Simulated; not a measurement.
# LiPb: moving Pb off its site

LiPb, Pm-3m, a = 3.522 Å (as given, not relaxed at this level: 0.6 GPa). The structure is a COD entry; whether it is the stable form wasn't checked. The program: r2SCAN, PAW, 500 eV, Γ-centred 14×14×14 mesh on 2 atoms, Gaussian smearing 0.15 eV; no spin polarisation.

```xyz
2
Lattice="3.5220 0.0000 0.0000 0.0000 3.5220 0.0000 0.0000 0.0000 3.5220" Properties=species:S:1:pos:R:3 pbc="T T T"
Li    1.7610    1.7610    1.7610
Pb    0.0000    0.0000    0.0000
```

Atom 2 (Pb) moves by x along the unit vector (0.577, 0.577, 0.577), with its periodic images; all else is held. y is the free energy of the cell over the start, F the force along the path summed over the moved atoms. Symmetry makes y even in x.

```
  x (Å) y (meV) F (eV/Å)
-0.5000        ?         ?
-0.2500     50.7      0.42
 0.0000      0.0      0.00
 0.0625      3.1     -0.10
 0.1250     12.3     -0.20
 0.1875     28.0     -0.31
 0.3125     81.0     -0.55
 0.3750    119.9     -0.70
 0.4375    168.6     -0.87
```

Fit y = c2 x² + c4 x⁴ to the energies of the other rows, give the force constant, and predict energy and force of the missing row.

Least squares on the rows shown. y = 776.52 x² + 544.18 x⁴. The force constant is 2 c2 = 1.55 eV/Å² (for all images moving together, not for a lone atom). With two atoms in a cubic cell this is the optical mode at Γ (in a metal it hangs on mesh and smearing): ω = 521.5 √(2 c2/μ) = 251 cm⁻¹ for μ = 6.72 u. The force −dy/dx at the missing row is 1.05 eV/Å (computed 1.06). At x = -0.5000 the fit asked for gives 228.1 meV. The run gave 228.8 meV, so the fit is 0.7 meV too low, a small miss on the scale of the series.

Spin–orbit coupling is left out, which can shift energies with elements as heavy as these.

Timing: 9 of the runs behind this (r2SCAN single point; inputs of 2 atoms) took 14 to 42 s of wall time each (median 41 s), on one thread of Arm Neoverse V1. Launch command: `dft run input.yaml --threads 1 --pin off --max-ram 2560MiB --backend cpu --events-out ev --progress --plain --runs-dir out`. The hosts were shared, and the program was a development build.
